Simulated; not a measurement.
How far is PAW off for TiGe₂?

```
Ti Ge
1.0
     0.00000    4.29700    4.43200
     2.51500    0.00000    4.43200
     2.51500    4.29700    0.00000
Ti Ge
2 4
Cartesian
  0.0000 0.0000 0.0000
  1.2575 2.1485 2.2160
  2.5150 4.2970 5.9123
  2.5150 4.2970 2.9517
  3.7725 6.4455 5.1677
  3.7725 6.4455 8.1283
```

Atoms are numbered in the order listed.

Conventional cell: a = 5.030 Å, b = 8.594 Å, c = 8.864 Å, α = 90.00°, β = 90.00°, γ = 90.00°. Ti (atom 1) is surrounded by 10 Ge at 2.60 to 2.95 Å. Around Ge (atom 3) lie 5 Ti at 2.60 to 2.95 Å and 5 Ge at 2.60 to 2.96 Å.

The geometry is COD entry 1539268, unchecked; take it as a test cell. It is an old determination, and later ones may differ.

All numbers are computed: DFT, PBE, PAW with the program's default frozen-core files, scalar-relativistic; DFT, PBE, all-electron LAPW, scalar-relativistic.

For PAW: a Γ-centred 8×8×8 k mesh, Fermi–Dirac smearing of 0.05 eV, cutoff 420 eV, no spin polarisation. LAPW targets a basis error of 1 meV/atom. The runs share mesh, smearing and spin set-up. Plane-wave (PAW) pressures include the program's estimate of the Pulay term.

Stress and pressure are positive in compression.

Levels count from the Fermi level.

PAW results:

```csv
quantity,PAW
pressure (GPa),2.76
stress xx (GPa),2.89
stress yy (GPa),9.29
stress zz (GPa),-3.89
"force on Ge3, z (eV/Å)",0.108
highest filled level at Y (eV),-0.823
lowest empty level at Y (eV),1.082
highest filled level at T (eV),-0.735
lowest empty level at T (eV),0.935
```

What does LAPW (all electrons) give for the same quantities?


| quantity | LAPW |
| --- | --- |
| pressure (GPa) | 2.79 |
| stress xx (GPa) | 2.92 |
| stress yy (GPa) | 9.31 |
| stress zz (GPa) | -3.86 |
| force on Ge3, z (eV/Å) | 0.108 |
| highest filled level at Y (eV) | -0.823 |
| lowest empty level at Y (eV) | 1.082 |
| highest filled level at T (eV) | -0.735 |
| lowest empty level at T (eV) | 0.935 |

Of two timed runs behind this (inputs of 6 atoms), the shorter took 44 s of wall time and the longer 1.7 min, on 2 threads (processor not recorded). The program was a development build.
